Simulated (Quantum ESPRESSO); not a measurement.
# BeSe (F-43m) in Quantum ESPRESSO: reference runs

Aim: a first look at BeSe with PBE, on the cell as given and on a disturbed one.

All numbers are computed with Quantum ESPRESSO 7.5; they aren't measurements. Logs are shortened: lines on timing, memory, paths and dates and some standing lists are left out, and cuts for length are marked.

### 1 The crystal as given

It takes space group F-43m (No. 216, cubic). The conventional cell has a = 5.070 Å, b = 5.070 Å, c = 5.070 Å, α = 90.00°, β = 90.00°, γ = 90.00°. Around Se (site symmetry -43m) lie 4 Be at 2.20 Å. Around Be (site symmetry -43m) lie 4 Se at 2.20 Å.

### 2 Single point, PBE

pw.in

```
&CONTROL
  calculation = 'scf'
  prefix = 'pwscf'
  outdir = './tmp'
  pseudo_dir = './pseudo'
  tprnfor = .true.
  tstress = .true.
  disk_io = 'nowf'
/
&SYSTEM
  ibrav = 0
  nat = 2
  ntyp = 2
  ecutwfc = 55
  ecutrho = 440
  nbnd = 10
  occupations = 'smearing'
  smearing = 'fd'
  degauss = 0.00367493
/
&ELECTRONS
  conv_thr = 4d-10
  electron_maxstep = 120
  mixing_beta = 0.5
/
ATOMIC_SPECIES
Se    78.9710 Se_pbe_v1.uspp.F.UPF
Be     9.0122 be_pbe_v1.4.uspp.F.UPF
CELL_PARAMETERS angstrom
   0.0000000000    2.5350000000    2.5350000000
   2.5350000000    0.0000000000    2.5350000000
   2.5350000000    2.5350000000    0.0000000000
ATOMIC_POSITIONS crystal
Se     0.7500000000    0.7500000000    0.7500000000
Be     0.0000000000    0.0000000000    0.0000000000
K_POINTS automatic
9 9 9 0 0 0
```

Potentials or basis: SSSP 1.3 efficiency PBE.

Launch:

```sh
$ OMP_NUM_THREADS=1 pw.x -in pw.in > pw.out
```

pw.out:

```text
This program is part of the open-source Quantum ESPRESSO suite
     for quantum simulation of materials; please cite
[... 9 lines left out ...]
     --------------------
     sticks:   dense  smooth     PW     G-vecs:    dense   smooth      PW
     Sum        1393     685    211                34327    12039    2085

     Using Slab Decomposition

     bravais-lattice index     =            0
     lattice parameter (alat)  =       6.7747  a.u.
     unit-cell volume          =     219.8672 (a.u.)^3
     number of atoms/cell      =            2
     number of atomic types    =            2
     number of electrons       =        10.00
     number of Kohn-Sham states=           10
     kinetic-energy cutoff     =      55.0000  Ry
     charge density cutoff     =     440.0000  Ry
     scf convergence threshold =      4.0E-10
     mixing beta               =       0.5000
     number of iterations used =            8  plain     mixing
     Exchange-correlation=  SLA  PW   PBX  PBC
                           (   1   4   3   4   0   0   0)

     celldm(1)=   6.774727  celldm(2)=   0.000000  celldm(3)=   0.000000
     celldm(4)=   0.000000  celldm(5)=   0.000000  celldm(6)=   0.000000

     crystal axes: (cart. coord. in units of alat)
               a(1) = (   0.000000   0.707107   0.707107 )
               a(2) = (   0.707107   0.000000   0.707107 )
               a(3) = (   0.707107   0.707107   0.000000 )

     reciprocal axes: (cart. coord. in units 2 pi/alat)
               b(1) = ( -0.707107  0.707107  0.707107 )
               b(2) = (  0.707107 -0.707107  0.707107 )
               b(3) = (  0.707107  0.707107 -0.707107 )

     PseudoPot. # 1 for Se read from file:
     Se_pbe_v1.uspp.F.UPF
     Pseudo is Ultrasoft + core correction, Zval =  6.0
     Generated by new atomic code, or converted to UPF format
     Using radial grid of  877 points,  6 beta functions with:
                l(1) =   0
                l(2) =   0
                l(3) =   1
                l(4) =   1
                l(5) =   2
                l(6) =   2
     Q(r) pseudized with  8 coefficients,  rinner =    1.300   1.300   1.300
                                                       1.300   1.300

     PseudoPot. # 2 for Be read from file:
     be_pbe_v1.4.uspp.F.UPF
     Pseudo is Ultrasoft, Zval =  4.0
     Generated by new atomic code, or converted to UPF format
     Using radial grid of  769 points,  6 beta functions with:
                l(1) =   0
                l(2) =   0
                l(3) =   0
                l(4) =   1
                l(5) =   1
                l(6) =   2
     Q(r) pseudized with 10 coefficients,  rinner =    1.000   1.000   1.000
                                                       1.000   1.000

     atomic species   valence    mass     pseudopotential
     Se                6.00    78.97100     Se( 1.00)
     Be                4.00     9.01220     Be( 1.00)

     24 Sym. Ops. (no inversion) found

   Cartesian axes

     site n.     atom                  positions (alat units)
         1        Se     tau(   1) = (   1.0606602   1.0606602   1.0606602  )
         2        Be     tau(   2) = (   0.0000000   0.0000000   0.0000000  )

     number of k points=    35  Fermi-Dirac smearing, width (Ry)=  0.0037
                       cart. coord. in units 2pi/alat
        k(    1) = (   0.0000000   0.0000000   0.0000000), wk =   0.0027435
        k(    2) = (   0.0785674   0.0785674  -0.0785674), wk =   0.0219479
        k(    3) = (   0.1571348   0.1571348  -0.1571348), wk =   0.0219479
        k(    4) = (   0.2357023   0.2357023  -0.2357023), wk =   0.0219479
        k(    5) = (   0.3142697   0.3142697  -0.3142697), wk =   0.0219479
        k(    6) = (   0.1571348   0.0000000  -0.0000000), wk =   0.0164609
[... 27 lines left out ...]
        k(   34) = (  -0.0000000  -0.4714045   0.6285394), wk =   0.0658436
        k(   35) = (  -0.0785674  -0.3928371   0.7071068), wk =   0.0658436

     Dense  grid:    34327 G-vectors     FFT dimensions: (  45,  45,  45)

     Smooth grid:    12039 G-vectors     FFT dimensions: (  32,  32,  32)

     Initial potential from superposition of free atoms

     starting charge       9.9998, renormalised to      10.0000
     Starting wfcs are    9 randomized atomic wfcs +    1 random wfcs

     Self-consistent Calculation

     iteration #  1     ecut=    55.00 Ry     beta= 0.50
     Davidson diagonalization with overlap
     ethr =  1.00E-02,  avg # of iterations =  4.8

     Threshold (ethr) on eigenvalues was too large:
     Diagonalizing with lowered threshold

     Davidson diagonalization with overlap
     ethr =  3.48E-04,  avg # of iterations =  1.5

     total energy              =     -71.96308617 Ry
     estimated scf accuracy    <       0.03528451 Ry

     iteration #  2     ecut=    55.00 Ry     beta= 0.50
     Davidson diagonalization with overlap
     ethr =  3.53E-04,  avg # of iterations =  1.2

     total energy              =     -71.96308930 Ry
     estimated scf accuracy    <       0.00574536 Ry

     iteration #  3     ecut=    55.00 Ry     beta= 0.50
     Davidson diagonalization with overlap
     ethr =  5.75E-05,  avg # of iterations =  3.3

     total energy              =     -71.96349060 Ry
     estimated scf accuracy    <       0.00009101 Ry
[... 12 lines left out ...]
     total energy              =     -71.96354191 Ry
     estimated scf accuracy    <       0.00000006 Ry

     iteration #  6     ecut=    55.00 Ry     beta= 0.50
     Davidson diagonalization with overlap
     ethr =  5.98E-10,  avg # of iterations =  5.6

     total energy              =     -71.96354203 Ry
     estimated scf accuracy    <          5.3E-09 Ry

     iteration #  7     ecut=    55.00 Ry     beta= 0.50
     Davidson diagonalization with overlap
     ethr =  5.26E-11,  avg # of iterations =  3.1

     End of self-consistent calculation

          k = 0.0000 0.0000 0.0000 (  1459 PWs)   bands (ev):

   -93.4636  -8.1399   5.9516   5.9516   5.9516  10.6500  10.9625  10.9625
    10.9625  18.2299

          k = 0.0786 0.0786-0.0786 (  1483 PWs)   bands (ev):

   -93.4636  -8.0101   4.8187   5.7676   5.7676  10.6843  11.2647  11.2647
    12.0889  17.7793

          k = 0.1571 0.1571-0.1571 (  1507 PWs)   bands (ev):

   -93.4636  -7.6467   2.8678   5.3813   5.3813  10.6044  11.8071  11.8071
    14.1295  17.2660

          k = 0.2357 0.2357-0.2357 (  1501 PWs)   bands (ev):

   -93.4636  -7.1490   1.1465   5.0300   5.0300  10.5132  12.0098  12.0098
    15.6504  18.3306
[... 143 lines left out ...]
   -93.4636  -6.2418   0.9184   2.7623   2.9352   9.5598  11.0651  15.8731
    17.2955  19.5644

          k =-0.0000-0.4714 0.6285 (  1519 PWs)   bands (ev):

   -93.4636  -6.1694   1.0967   1.9296   3.0538  10.2891  12.4378  15.1045
    15.8700  18.5962

          k =-0.0786-0.3928 0.7071 (  1525 PWs)   bands (ev):

   -93.4636  -6.1906   1.2279   1.9699   2.7566  11.8241  12.7553  13.4555
    15.1900  18.5712

     the Fermi energy is     7.4512 ev

!    total energy              =     -71.96354203 Ry
     estimated scf accuracy    <          5.9E-11 Ry
     smearing contrib. (-TS)   =      -0.00000000 Ry
     internal energy E=F+TS    =     -71.96354203 Ry

     The total energy is F=E-TS. E is the sum of the following terms:
     one-electron contribution =     -15.87588927 Ry
     hartree contribution      =       7.68080399 Ry
     xc contribution           =     -34.86663923 Ry
     ewald contribution        =     -28.90181752 Ry

     convergence has been achieved in   7 iterations

     Forces acting on atoms (cartesian axes, Ry/au):

     atom    1 type  1   force =    -0.00000000    0.00000000    0.00000000
     atom    2 type  2   force =     0.00000000   -0.00000000   -0.00000000

     Total force =     0.000000     Total SCF correction =     0.000000

     Computing stress (Cartesian axis) and pressure

          total   stress  (Ry/bohr**3)                   (kbar)     P=       55.66
   0.00037835   0.00000000   0.00000000           55.66        0.00        0.00
   0.00000000   0.00037835  -0.00000000            0.00       55.66       -0.00
  -0.00000000  -0.00000000   0.00037835           -0.00       -0.00       55.66

=------------------------------------------------------------------------------=
   JOB DONE.
=------------------------------------------------------------------------------=
```

It took 11 s on 1 thread of Arm Neoverse V1, shared host; peak memory 0.15 GiB.

Results:

* Free energy: -979.1139 eV
* Pressure: 5.6 GPa
* Band gap on the k mesh: 2.61 eV, indirect (least direct gap 4.70 eV)

Caveat: an odd mesh through Γ misses points on the zone boundary, where band edges often lie.

### 3 Single point, PBE (atoms moved at random, drawn with an rms of 0.05 Å)

pw.in, as its differences from that of step 2:

```diff
@@ -33,4 +33,4 @@
 ATOMIC_POSITIONS crystal
-Se     0.7500000000    0.7500000000    0.7500000000
-Be     0.0000000000    0.0000000000    0.0000000000
+Se     0.7471330000    0.7640250000    0.7361420000
+Be     0.0007970000   -0.0062730000   -0.0013930000
 K_POINTS automatic
```

Potentials or basis: SSSP 1.3 efficiency PBE.

Launch:

```sh
$ OMP_NUM_THREADS=1 pw.x -in pw.in > pw.out
```

pw.out:

```text
This program is part of the open-source Quantum ESPRESSO suite
     for quantum simulation of materials; please cite
         "P. Giannozzi et al., J. Phys.:Condens. Matter 21 395502 (2009);
         "P. Giannozzi et al., J. Phys.:Condens. Matter 29 465901 (2017);
         "P. Giannozzi et al., J. Chem. Phys. 152 154105 (2020);
     in publications or presentations arising from this work. More details at

     G-vector sticks info
     --------------------
     sticks:   dense  smooth     PW     G-vecs:    dense   smooth      PW
     Sum        1393     685    211                34327    12039    2085

     Using Slab Decomposition

     bravais-lattice index     =            0
     lattice parameter (alat)  =       6.7747  a.u.
     unit-cell volume          =     219.8672 (a.u.)^3
     number of atoms/cell      =            2
     number of atomic types    =            2
     number of electrons       =        10.00
     number of Kohn-Sham states=           10
[... 85 lines left out ...]

     total energy              =     -71.96192376 Ry
     estimated scf accuracy    <       0.03541001 Ry
[... 41 lines left out ...]
     iteration #  7     ecut=    55.00 Ry     beta= 0.50
     Davidson diagonalization with overlap
     ethr =  4.53E-11,  avg # of iterations =  3.6

     End of self-consistent calculation

     Number of k-points >= 100: set verbosity='high' to print the bands.

     the Fermi energy is     7.4266 ev

!    total energy              =     -71.96239241 Ry
     estimated scf accuracy    <          1.2E-10 Ry
     smearing contrib. (-TS)   =      -0.00000000 Ry
     internal energy E=F+TS    =     -71.96239241 Ry

     The total energy is F=E-TS. E is the sum of the following terms:
     one-electron contribution =     -15.88327653 Ry
     hartree contribution      =       7.68417824 Ry
     xc contribution           =     -34.86735417 Ry
     ewald contribution        =     -28.89593996 Ry

     convergence has been achieved in   7 iterations

     Forces acting on atoms (cartesian axes, Ry/au):

     atom    1 type  1   force =    -0.00476696    0.01282968   -0.01328844
     atom    2 type  2   force =     0.00476696   -0.01282968    0.01328844

     Total force =     0.026978     Total SCF correction =     0.000007

     Computing stress (Cartesian axis) and pressure

          total   stress  (Ry/bohr**3)                   (kbar)     P=       57.24
   0.00039171   0.00007753  -0.00007484           57.62       11.41      -11.01
   0.00007753   0.00038794   0.00002756           11.41       57.07        4.05
  -0.00007484   0.00002756   0.00038762          -11.01        4.05       57.02

=------------------------------------------------------------------------------=
   JOB DONE.
=------------------------------------------------------------------------------=
```

Run time: 63 s. Hardware: 1 thread of Arm Neoverse V1, shared host; peak memory 0.23 GiB.

Results:

```
Free energy            : -979.0982 eV
Pressure               : 5.7 GPa
Largest force          : 0.490 eV/Å
Band gap on the k mesh : 2.37 eV, indirect (least direct gap 4.46 eV)
```

Forces in eV/Å, atoms in the order of the input:
```
Se  -0.123  0.330 -0.342
Be   0.123 -0.330  0.342
```

Levels at points of the mesh, in eV from the valence-band top:
| k point | band 2 | band 3 | band 4 | band 5 | band 6 | band 7 | band 8 | band 9 | band 10 |
| --- | --- | --- | --- | --- | --- | --- | --- | --- | --- |
| (0.00, 0.00, 0.00) | -14.32 | -0.40 | -0.29 | 0.00 | 4.46 | 4.69 | 4.82 | 4.89 | 12.04 |

Caveat: an odd mesh through Γ misses points on the zone boundary, where band edges often lie.
